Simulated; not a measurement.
**Compressing ScF3: a fit and a missing row**

ScF3, Pm-3m, a = 4.031 Å. The structure is a COD entry; whether it is the stable form wasn't checked. The program: r2SCAN, PAW, 500 eV, Γ-centred 6×6×6 mesh on 4 atoms, Gaussian smearing 0.02 eV; no spin polarisation. Shape and atoms are relaxed at each volume; pressure is positive in compression.

```
V (Å³/atom) P (GPa)
     14.407        ?
     14.898    11.36
     15.389     6.94
     15.881     3.17
     16.372    -0.03
     16.863    -2.75
     17.354    -5.07
     18.009    -7.63
```

Take V0 = 16.372 Å³/atom, count pressures from its P0 = -0.03 GPa, fit the third-order Birch–Murnaghan form to the other rows, and predict the missing pressure.

With the Eulerian strain f = ½[(V0/V)^(2/3) − 1] and y = (P − P0)/[3f(1 + 2f)^(5/2)], the form is the line y = B0 + 1.5 B0 (B0′ − 4) f. Rows (f, y): 0.03246, 99.9; 0.02107, 99.5; 0.01025, 98.9; -0.00975, 97.7; -0.01904, 97.2; -0.03078, 96.5. Means f = 0.0007017, y = 98.283; Σ(Δf)² = 0.003005, ΣΔfΔy = 0.1656; the slope is their ratio. y = 98.24 + 55.13 f GPa, so B0 = 98.2 GPa and B0′ = 4 + 2 × (55.13)/(3 × 98.24) = 4.37. At V = 14.407, f = 0.04449, y = 100.69 and P = 16.60 GPa. The run gave 16.59 GPa, so the fit is 0.01 GPa too high, within twice the rms miss on the fitted rows (0.005 GPa).

Wall times with 4 atoms in the input, where recorded: r2SCAN fixed-volume relaxation (7 runs), 21 to 27 s each; r2SCAN cell relaxation, 45 s. They ran on one thread of Arm Neoverse V1. Launch command: `dft run input.yaml --threads 1 --pin off --max-ram 2560MiB --backend cpu --events-out ev --progress --plain --runs-dir out`. Each time covers all that its run computed. The hosts were shared, and the program was a development build.
